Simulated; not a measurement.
Simulated. Plane-wave DFT: an element X is put into a periodic supercell of the crystal below and the atoms relax. X is one of the candidates, and is told by the neutral defect's formation energy over the elements (uncorrected), its moments where the run had spin, and its relaxed neighbours, eight at most.

```
cell
1.0
    -3.3388    3.3388    3.0117
     3.3388   -3.3388    3.0117
     3.3388    3.3388   -3.0117
Zr Si O
2 2 8
Direct
  0.0000 0.0000 0.0000
  0.7500 0.2500 0.5000
  0.5000 0.5000 0.0000
  0.2500 0.7500 0.5000
  0.1359 0.3197 0.8162
  0.0697 0.7534 0.6838
  0.0697 0.3859 0.3162
  0.5034 0.3197 0.1838
  0.6803 0.4966 0.8162
  0.6141 0.9303 0.6838
  0.2466 0.9303 0.3162
  0.6803 0.8641 0.1838
```

| quantity | value |
| --- | --- |
| host atoms in supercell | 36 |
| functional | PBE |
| wave cutoff | 420 eV |
| k mesh | 2, 2, 2 |
| k shift | 0, 0, 0 mesh steps |
| gaussian smearing | 0.02 eV |
| start displacement | 0 angstrom |
| electrons started on | no chosen atoms |
| candidate elements | C, F, S, Ti, Se, In |
| found formation energy | 7.406 eV |
| found largest move from host sites | 0.49 angstrom |

```
supercell vector  supercell times a (host cell vectors)  supercell times b (host cell vectors)  supercell times c (host cell vectors)
               A                                      1                                      0                                      1
               B                                      0                                      1                                      1
               C                                     -2                                     -2                                     -1
```

```
change element  change kind  change place a (host cell vectors)  change place b (host cell vectors)  change place c (host cell vectors)
             X         on O                             -0.8641                             -0.6803                              0.8162
```

| found neighbour element | found neighbour distance (angstrom) |
| --- | --- |
| Si | 2.084 |
| Zr | 2.366 |
| O | 2.578 |
| Zr | 2.591 |
| O | 2.734 |
| O | 2.873 |
| O | 2.873 |
| O | 2.989 |

Task: Which element is X?

Result: Se.

Caveats: the atoms kept the symmetry of the start, so a distorted state could lie lower; the supercell is small.

Timing: 4 timed runs behind this (inputs of 12 to 36 atoms) needed 7 to 52 s of wall time each, on 8 threads of Arm Neoverse V1. For example: PBE single point (36 atoms), 7 s; PBE cell relaxation (12 atoms), 23 s; PBE relaxation (36 atoms), 52 s. Launch command: `dft run input.yaml --threads 8 --pin off --max-ram 16384MiB --backend cpu --events-out ev --progress --plain --runs-dir out`. The times give a sense of scale, and aren't a controlled comparison. The machines were shared with other jobs. The program was a development build.
